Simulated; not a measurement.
**TiRh at several levels of theory**

One geometry, relaxed with PBE, and single points on it; plane waves with PAW potentials, scalar-relativistic unless the row names spin-orbit coupling. No spin polarisation. Meshes are on the primitive cell of 2 atoms. Gaps are the least over mesh and band path; pressure is positive in compression. Smearing is Gaussian, 0.10 eV.

```
Ti Rh
1.0
     2.96601    0.00000    0.00000
     0.00000    2.96601    0.00000
     0.00000    0.00000    3.40660
Ti Rh
1 1
Cartesian
  1.4830 1.4830 1.7033
  0.0000 0.0000 0.0000
```

```tsv
level	cutoff (eV)	k mesh	gap (eV)	pressure (GPa)	rough cost with bands (core-min)
PBE	420	14×14×12	0	0.0	0.5
r2SCAN	500	14×14×12	0	-3.6	0.9
PBE with spin-orbit coupling	420	14×14×12	0	0.0	1.2
PBEsol	420	14×14×12	0	-7.3	0.5
```

Hardware for the timed runs behind this: one thread of Arm Neoverse V2. The hosts were shared, and the program was a development build.
